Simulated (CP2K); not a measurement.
Runs of CP2K 2026.2 on MgTe. It takes space group Fm-3m (No. 225, cubic). Conventional cell: a = 5.945 Å, b = 5.945 Å, c = 5.945 Å, α = 90.00°, β = 90.00°, γ = 90.00°. Te (site symmetry m-3m) is surrounded by 6 Mg at 2.97 Å. Around Mg (site symmetry m-3m) lie 6 Te at 2.97 Å. The cell comes from a database or a generator and needn't be the stable form of this composition.

```csv
potentials or basis,ADDED_MOS,gap on the mesh (eV),pressure (GPa)
"GTH_POTENTIALS Te GTH-PBE-q6, Mg GTH-PBE-q2; TZVP-MOLOPT-SR-GTH basis",[10],0.33,(a)
"GTH_POTENTIALS Te GTH-PBE-q6, Mg GTH-PBE-q10; SZV-MOLOPT-SR-GTH basis",[1],none,(b)
"POTENTIAL_UZH Te GTH-PBE-q6, Mg GTH-PBE-q10; TZV2P-MOLOPT-PBE-GTH basis",[10],0.40,(c)
"POTENTIAL_UZH Te GTH-PBE-q6, Mg GTH-PBE-q10; ccGRB-D basis",[10],0.59,1.8
"POTENTIAL_UZH Te GTH-PBE-q6, Mg GTH-PBE-q10; TZVP-MOLOPT-PBE-GTH basis",[10],0.33,2.0
```

Alike in all rows: task single point; level PBE; no spin polarisation; cell as given; k mesh 8 × 8 × 8; smearing fermi-dirac 0.05 eV.

**Question.** Estimate the missing entries.

**Answer.** (a) 2.9; (b) 6.3; (c) 1.0.

Caveats: the basis of atomic orbitals isn't converged, which shifts pressures, moduli and gaps; spin-orbit coupling is left out, which moves the levels of the heavy elements (some runs); a minimal basis gives rough bond lengths, pressures and levels (some runs).

A k mesh can miss the band edges, and the runs leave out spin-orbit coupling on Te.

A gap of «none» marks a metal or a gap under the smearing width.

The runs don't all hold the same shells in valence.

Timing: 5 timed runs behind this (PBE single point; inputs of 2 atoms) took 17 to 44 s of wall time each (median 25 s), on one thread of Arm Neoverse V2. Launch command: `OMP_NUM_THREADS=1 cp2k.psmp -i mgte_scf.inp -o mgte_scf.out`. The hosts were shared with other jobs.
